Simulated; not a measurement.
**Calculated with an electronic-structure code: NaCuO₂, relaxation**

Input:

```yaml
crystal:
  lattice:
    - [6.3113306, 0.0, 0.0]
    - [6.2578882, -1.36507665, -5.21085244]
    - [6.2578882, 1.36507665, -5.21085244]
  atoms:
    - { symbol: Na, position: [0.25, 0.25, 0.25] }
    - { symbol: Na, position: [0.75, 0.75, 0.75] }
    - { symbol: O, position: [0.22205, 0.11135, 0.11135] }
    - { symbol: O, position: [0.72205, 0.61135, 0.61135] }
    - { symbol: O, position: [0.27795, 0.38865, 0.38865] }
    - { symbol: O, position: [0.77795, 0.88865, 0.88865] }
    - { symbol: Cu, position: [0.0, 0.0, 0.0] }
    - { symbol: Cu, position: [0.5, 0.5, 0.5] }
kpoints:
  mp_grid: { grid: [5, 7, 7], shift: [0, 0, 0] }
magnetization:
  spin_polarized: true
scf:
  occupations: { method: gaussian, width: 0.2797 }
  lower_state_search: "off"
hamiltonian:
  pseudopotentials: { kind: paw }
  xc: pbe
  hubbard:
    projectors: all-electron-ortho-atomic
    sites: [{ species: Cu, l: d, u_eff: 4.88 }]
basis:
  ecutwfc: 420
  fft_grid_basis: typed
relax:
  max_steps: 80
output:
  forces: true
  stress: true
  eigenvalues: true
  bader: true
  populations: true
  elf: true
  write_potential: true
  volumetric_format: npy
  dos:
    e_range: [-12, 8]
    de: 0.05
    projected: { site_lists: { Cu: [Cu], Na: [Na], O: [O] } }
checkpoint:
  read: saved_state
```

Run with:

```bash
dft run input.yaml --threads 2 --pin off --max-ram 4096MiB --backend cpu --events-out ev --progress --plain --runs-dir out
```

Origin of the cell: a database entry, scaled a little.

The saved state is a converged single point of the same cell.

Excerpt of the output:

```
Warning: output.stress: scf.convergence.dr2_threshold = 1e-7 eV (the SCF's general default) is looser than the 8e-10 eV advised for a printed stress (1e-10 eV for each atom of the cell: 8). W […]
Na: projections on atomic orbitals take those of the free atom [He] 2s2 2p6 3s1, of charge +0.00 (hamiltonian.pseudopotentials.projection_atoms); the dataset's partial waves leave at most 1.8 […]
O: projections on atomic orbitals take those of the free atom [He] 2s2 2p4, of charge +0.00 (hamiltonian.pseudopotentials.projection_atoms); the dataset's partial waves leave at most 1.9e-8 o […]
Cu: projections on atomic orbitals take those of the free atom [Ne] 3s2 3p6 3d10 4s1, of charge +0.00 (hamiltonian.pseudopotentials.projection_atoms); the dataset's partial waves leave at mos […]
band count auto-derived: 49 (N_el = 80.0; filled up to band 40; 48 by the electrons, moments and atoms)
Pseudopotentials: kind: paw
Pseudopotential: Na, paw, valence charge 9, recommended cutoff 420 eV (normal), Na.paw
Pseudopotential: O, paw, valence charge 6, recommended cutoff 420 eV (normal), O.paw
Pseudopotential: Cu, paw, valence charge 19, recommended cutoff 420 eV (normal), Cu.paw
Functional definition: PBE
  exchange = pbe_x(kappa = kappa, mu = beta*pi^2/3)
[… 14 lines left out …]
Initial density: read from a saved state, or passed on in memory by an earlier SCF of this step, an earlier step, the calling program or the single point that the run made first
Functional: x = pbe(κ = 0.804, μ = 0.219515), c = pbe(β = 0.066725)
SCF iter   1: F=—  HF=-18487.814767 eV  Δρ=7.66e-3  dr2=1.48e-2  dr2_m=0.00e0  M=0.000 μB ∫|m|=0.000 μB
SCF iter   2: F=—  HF=-18487.978623 eV  Δρ=5.44e-3  dr2=6.77e-3  dr2_m=0.00e0  M=0.000 μB ∫|m|=0.000 μB
SCF iter   3: F=—  HF=-18488.186459 eV  Δρ=2.10e-3  dr2=7.13e-3  dr2_m=0.00e0  M=0.000 μB ∫|m|=0.000 μB
SCF iter   4: F=—  HF=-18488.201120 eV  Δρ=2.96e-4  dr2=1.16e-4  dr2_m=0.00e0  M=0.000 μB ∫|m|=0.000 μB
SCF iter   5: F=—  HF=-18488.201703 eV  Δρ=1.23e-4  dr2=4.37e-5  dr2_m=0.00e0  M=0.000 μB ∫|m|=0.000 μB
SCF iter   6: F=—  HF=-18488.201795 eV  Δρ=3.36e-5  dr2=4.11e-6  dr2_m=0.00e0  M=0.000 μB ∫|m|=0.000 μB
SCF iter   7: F=—  HF=-18488.201796 eV  Δρ=2.97e-5  dr2=2.16e-6  dr2_m=0.00e0  M=0.000 μB ∫|m|=0.000 μB
SCF iter   8: F=-18488.201796 eV  HF=-18488.201796 eV  Δρ=4.49e-6  dr2=5.37e-8  dr2_m=0.00e0  M=0.000 μB ∫|m|=0.000 μB
relax step   1: F+E_penalty+E_count = -18488.201796 eV  Δ(F+E_penalty+E_count) = +0.000e0 eV  max|allowed force component| = 6.159e-1 eV/Å  Δτ_max = 0.0000 Å  (8 SCF iters, accepted)
relax step   2: F+E_penalty+E_count = -18488.229474 eV  Δ(F+E_penalty+E_count) = -2.768e-2 eV  max|allowed force component| = 3.342e-1 eV/Å  Δτ_max = 0.0186 Å  (5 SCF iters, dr2 threshold 2.37e-5 eV, accepted)
relax step   3: F+E_penalty+E_count = -18488.242392 eV  Δ(F+E_penalty+E_count) = -1.292e-2 eV  max|allowed force component| = 9.648e-3 eV/Å  Δτ_max = 0.0274 Å  (6 SCF iters, dr2 threshold 6.98e-6 eV, accepted)
relax step   4: F+E_penalty+E_count = -18488.242392 eV  Δ(F+E_penalty+E_count) = -6.157e-8 eV  max|allowed force component| = 9.589e-3 eV/Å  Δτ_max = 0.0000 Å  (3 SCF iters, accepted)
SCF 4 converged in 3 iterations: F = -18488.242392 eV  dr2 = 6.43e-8
SCF converged after 3 iterations
Magnetization: 0.0000 μB (40.0000 up, 40.0000 down)
Absolute magnetization: 0.0000 μB (∫|ρ↑−ρ↓|)
Spin contamination: 0.0000 ħ² per cell (⟨S²⟩ above its minimum at these occupations)
Per-site moments (μB) at R_I (Å): [(0.0, 0.963952), (0.0, 0.963952), (0.0, 0.761606), (0.0, 0.761606), (0.0, 0.761606), (0.0, 0.761606), (0.0, 0.761606), (0.0, 0.761606)]
Free energy (F): -18488.242392 eV
Harris-Foulkes:  -18488.242392 eV  (|F-HF|=3.32e-8)
Internal energy: -18488.238647 eV  (E = F + TS)
E sigma→0 (E₀):  -18488.240520 eV
Entropy (-TS):   -0.003745 eV (-0.468 meV/atom)
Fermi energy:    7.073227 eV
--- Per-component energies (eV) ---
  E_band       = -1463.304389
  E_kinetic    = 1535.561948
  E_local      = -14411.465813  (includes V_loc(G=0)·N_el)
  E_nonlocal   = 1187.645117
  E_hartree    = 6031.750704
  E_xc         = -552.878171
  E_vxc        = -708.675646  (∫ρ·V_xc dr)
  E_hubbard    = 2.487046  (on-site DFT+U / exact-exchange correction)
  E_vhub       = -40.163413  (the Hubbard potential's part of the band-sum identity)
  E_paw        = -4464.867883  (= ΣΔE_a)
  E_vpaw       = -1089.717958  (= ΣTr[D̂ρ^β])
  E_aug_tail   = 0.009960  (compensation charges beyond the density's cutoff)
  E_ewald      = -7816.481557
  E_smearing   = -0.003745  (= −TS)
  Σ components = -18488.242392   (vs F -18488.242392, Δ=0.00e0)
--- Forces (eV/Å), atoms counted from 1 ---
  atom   1  Na     0.000000     0.000000     0.000000
  atom   2  Na     0.000000     0.000000     0.000000
  atom   3  O      0.009589    -0.000000     0.004979
  atom   4  O      0.009589    -0.000000     0.004979
  atom   5  O     -0.009589    -0.000000    -0.004979
  atom   6  O     -0.009589    -0.000000    -0.004979
  atom   7  Cu     0.000000     0.000000     0.000000
  atom   8  Cu     0.000000     0.000000     0.000000
  max |Σ_I F_I| component: 2.08e-17 eV/Å
--- Stress (GPa, compression-positive) ---
        4.364968       0.000000       0.046267
        0.000000       7.617730       0.000000
        0.046279       0.000000       4.190084
  P = ⅓ Tr σ = 5.3909 GPa (53.909 kbar)
Occupation matrices written to <dir>
--- Relaxed structure (4 steps of the walk, 4 accepted, 0 SCFs on fresh bases) ---
  F+E_penalty+E_count = -18488.242392 eV   max|allowed force component| = 9.589e-3 eV/Å
  atoms:
    - { symbol: Na, position: [0.250000, 0.250000, 0.250000] }
    - { symbol: Na, position: [0.750000, 0.75, 0.75] }
    - { symbol: O, position: [0.219270, 0.114912, 0.114912] }
    - { symbol: O, position: [0.719270, 0.614912, 0.614912] }
    - { symbol: O, position: [0.280730, 0.385088, 0.385088] }
    - { symbol: O, position: [0.780730, 0.885088, 0.885088] }
    - { symbol: Cu, position: [0.0, -0.0, 0.0] }
    - { symbol: Cu, position: [0.500000, 0.500000, 0.500000] }
--- Löwdin populations: 8 sites ---
  site symbol       q [e]    m [muB]
     0     Na      8.2623     0.0000
     1     Na      8.2623     0.0000
     2      O      6.8765     0.0000
     3      O      6.8765     0.0000
     4      O      6.8765     0.0000
     5      O      6.8765     0.0000
     6     Cu     17.8061     0.0000
     7     Cu     17.8061     0.0000
  spilling = 0.004466 (of n_electrons = 80.000000)
--- Bader charges: 8 sites ---
  site symbol  charge [e]  shift [e]    m [muB]
     0     Na      0.8605     0.0006     0.0000
     1     Na      0.8605     0.0006     0.0000
     2      O     -0.9993     0.0051     0.0000
     3      O     -0.9993     0.0051     0.0000
     4      O     -0.9994     0.0051     0.0000
     5      O     -0.9994     0.0051     0.0000
     6     Cu      1.1382     0.0109     0.0000
     7     Cu      1.1382     0.0109     0.0000
  estimated error of the sums over rays = 3.8e-4 e
```

Before:

Space group C2/m (No. 12); the run's cell has a = 6.311 Å, b = 8.257 Å, c = 8.257 Å, α = 19.03°, β = 40.72°, γ = 40.72°. Shortest distances: Cu–O 1.83 Å, Na–O 2.34 Å, O–O 2.43 Å, Na–Na 2.73 Å, Cu–Cu 2.73 Å, Cu–Na 3.06 Å.

After:

Space group C2/m (No. 12); the run's cell has a = 6.311 Å, b = 8.257 Å, c = 8.257 Å, α = 19.03°, β = 40.72°, γ = 40.72°. Shortest distances: Cu–O 1.85 Å, Na–O 2.34 Å, O–O 2.49 Å, Na–Na 2.73 Å, Cu–Cu 2.73 Å, Cu–Na 3.06 Å.

| Quantity | Value |
| --- | --- |
| Free energy lowered by | 5.1 meV/atom |
| Final pressure | 5.39 GPa |
| Relaxation steps listed | 4 |

Caveats: spin is on but no moment was typed; the SCF threshold is looser than advised for a stress; the relaxation held the start's symmetry, so the end may be a saddle point; wide smearing.

The run took 47 s of wall time on 2 CPU thread(s) of a shared host, from a saved density.
